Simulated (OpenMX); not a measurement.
# GaP in OpenMX: the effect of dispersion

Crystal: GaP.

```xyz
4
Lattice="3.8417 0.0000 0.0000 -1.9209 3.3270 0.0000 0.0000 0.0000 6.3329" Properties=species:S:1:pos:R:3 pbc="T T T"
Ga    0.0000    2.2180    0.0003
Ga    1.9209    1.1090    3.1668
P     0.0000    2.2180    2.3682
P     1.9209    1.1090    5.5346
```

Measurements of this composition are mostly on another form, of space group No. 216.

Alike in all runs:

* Program: OpenMX 3.8.5
* Task: single point
* Functional: PBE
* Potentials or basis: OpenMX 2013 PBE set, Ga7.0-s3p2d2, P7.0-s2p2d1f1, grid cutoff 500 Ry
* k mesh: 7 × 7 × 3
* Occupations: fermi-dirac, width 0.05 eV
* Spin: no spin polarisation

| dispersion | pressure (GPa) |
| --- | --- |
| none | ? |
| D3 | 2.6 |
| D3(BJ) | 1.5 |
| D4 | 0.9 |

Q: What does the run with dispersion none give?

A: Pressure 4.2 GPa.

Caveats: an odd mesh through Γ misses points on the zone boundary, where band edges often lie; the basis of atomic orbitals isn't converged, which shifts pressures, moduli and gaps.

Wall time of the runs with 4 atoms in the input: PBE single point, 2.3 min; PBE+D3(BJ) single point, 2.3 min; PBE+D4 single point, 2.3 min; PBE+D3 single point, 2.3 min. They ran on one thread of Arm Neoverse V2. This isn't a like-for-like benchmark. The hosts were shared, so the times are rough.
